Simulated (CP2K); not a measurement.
ZrGeSb:

```xyz
6
Lattice="3.8216 0.0000 0.0000 0.0000 3.8216 0.0000 0.0000 0.0000 8.7152" Properties=species:S:1:pos:R:3 pbc="T T T"
Sb    0.0000    1.9108    3.3843
Sb    1.9108    0.0000    5.3308
Zr    0.0000    1.9108    6.5415
Zr    1.9108    0.0000    2.1737
Ge    0.0000    0.0000    0.0000
Ge    1.9108    1.9108    0.0000
```

The cell comes from a database or a generator and needn't be the stable form of this composition.

```yaml
Program: CP2K 2026.2
Task: single point
Functional: PBE
Potentials_or_basis: POTENTIAL_UZH Sb GTH-PBE-q5, Zr GTH-PBE-q12, Ge GTH-PBE-q4; TZVP-MOLOPT-PBE-GTH basis
Density_cutoff: 6123 eV
k_mesh: 7 × 7 × 3
Occupations: fermi-dirac, width 0.05 eV
Spin: no spin polarisation
```

On this cell: pressure 2.4 GPa; largest force 0.033 eV/Å; band gap on the k mesh none (metal or under the smearing width).

The same run follows on a disturbed copy (atoms moved at random, drawn with an rms of 0.05 Å):

```
CELL_PARAMETERS angstrom
3.82163 0.00000 0.00000
0.00000 3.82163 0.00000
0.00000 0.00000 8.71515
ATOMIC_POSITIONS crystal
Sb 0.99416 0.50523 0.38332
Sb 0.49821 0.99410 0.61178
Zr 0.99959 0.50135 0.75162
Zr 0.49429 0.01160 0.24534
Ge 0.99451 0.99275 0.99634
Ge 0.48855 0.49828 0.00084
```

**Question.** What does the disturbed cell give?

**Answer.** The energy (extrapolated to zero smearing) moves by +4.8 meV/atom; pressure 2.6 GPa; largest force 0.486 eV/Å; band gap on the k mesh none (metal or under the smearing width).

Forces on the atoms (eV/Å):
```
Sb   0.033  0.123  0.178
Sb   0.008  0.239 -0.106
Zr  -0.143 -0.187 -0.332
Zr   0.012 -0.386  0.295
Ge  -0.064  0.171  0.108
Ge   0.154  0.041 -0.143
```

Stress tensor (GPa, compression positive):
```
 2.94 -0.02  0.09
-0.02  3.27 -0.07
 0.09 -0.07  1.56
```

Caveats: the basis of atomic orbitals isn't converged, which shifts pressures, moduli and gaps.

Timing: of two timed runs behind this (PBE single point; inputs of 6 atoms), the shorter took 41 s of wall time and the longer 57 s, on one thread of Intel Xeon 6975P-C (Granite Rapids). Launch command: `OMP_NUM_THREADS=1 cp2k.psmp -i zrgesb_scf.inp -o zrgesb_scf.out`. The hosts were shared with other jobs.
